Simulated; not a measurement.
Here is a calculation.

Contents of input.yaml:

```yaml
crystal:
  lattice:
    - [4.6967320623, 0.0, 0.0]
    - [0.0, 4.27080391, 0.0]
    - [-2.0292980619, 0.0, 8.7693030101]
  atoms:
    - { symbol: Sb, position: [0.9500104, 0.75, 0.38302829] }
    - { symbol: Sb, position: [0.0499896, 0.25, 0.61697171] }
    - { symbol: Sb, position: [0.19960833, 0.75, 0.98052686] }
    - { symbol: Sb, position: [0.80039167, 0.25, 0.01947314] }
    - { symbol: Ca, position: [0.59071235, 0.75, 0.71221754] }
    - { symbol: Ca, position: [0.40928765, 0.25, 0.28778246] }
hamiltonian:
  xc: pbe
  pseudopotentials: { kind: paw }
kpoints:
  mp_grid: { grid: [6, 6, 3] }
scf:
  occupations: { method: gaussian, width: 0.013 }
output:
  forces: true
  stress: true
  eigenvalues: true
```

Potentials or basis: built-in PAW.

Command:

```bash
$ dft run input.yaml --threads 2 --pin off --max-ram 5632MiB --backend cpu --events-out ev --progress --plain --runs-dir out
```

Q: What does it give for the pressure?

A: 0.2 GPa.

Q: What does it give for the largest force?

A: 0.375 eV/Å.

Forces in eV/Å, atoms in the order of the input:
```
Sb  -0.004  0.000 -0.170
Sb   0.004  0.000  0.170
Sb   0.375  0.000 -0.021
Sb  -0.375  0.000  0.021
Ca  -0.002  0.000 -0.060
Ca   0.002  0.000  0.060
```

The run has no spin-orbit coupling, so splittings on Sb are missing.

Time and hardware: the PBE single point behind this (6 atoms in its input) took 2.8 s on 2 threads of AMD EPYC 9R45 (Zen 5), with a peak memory of 0.64 GiB. The host was shared with other jobs. The program was a development build.
